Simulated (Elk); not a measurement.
How settings move the results for P

```
CELL_PARAMETERS angstrom
2.42469 0.00000 0.00000
0.00000 2.43854 0.00000
-0.02031 0.00000 4.85243
ATOMIC_POSITIONS crystal
P 0.00000 0.00000 0.25057
P 0.00000 0.00000 0.74943
```

Atoms are numbered in the order listed.

Structure from Materials Project entry mp-53 (possibly hypothetical), not relaxed further.

Sphere radii of the base run: P 2.10 bohr.

All numbers below come from Elk 11.2.3 with local patches, DFT, PBE, all-electron APW+lo, Dirac cores, scalar-relativistic bands.

Settings: a Γ-centred 13×13×7 k mesh, Fermi–Dirac smearing of 0.0544 eV, R·Kmax = 8 on the mean sphere radius, lmax = 10, no spin polarisation; Elk's stock basis has no local orbital for empty d or f shells, so empty levels can lie too high; no run of a second program bears this one out, and levels, gaps and moments can depend on Elk's basis and start. One setting is then changed at a time.

| basis extension | free energy less the base's (meV/atom) | Vzz P2 (10²¹ V/m²) | P1 1s below the Fermi level (eV) | charge in the sphere of P1 (e) | loops | basis size at Γ |
| --- | --- | --- | --- | --- | --- | --- |
| as above (base) | 0.0 | -0.44 | 2079.40 | 13.055 | 16 | 185 |
| conduction local orbitals added | -15.1 | -0.44 | 2079.36 | 13.055 | 16 | 313 |
| nxoapwlo = 1 (LAPW in place of APW) | -30.4 | -0.43 | 2079.35 | 13.057 | 16 | 185 |

Cost: 3 timed runs behind this (inputs of 2 atoms) took 1.9 to 4.8 min of wall time each, on one thread (processor not recorded).
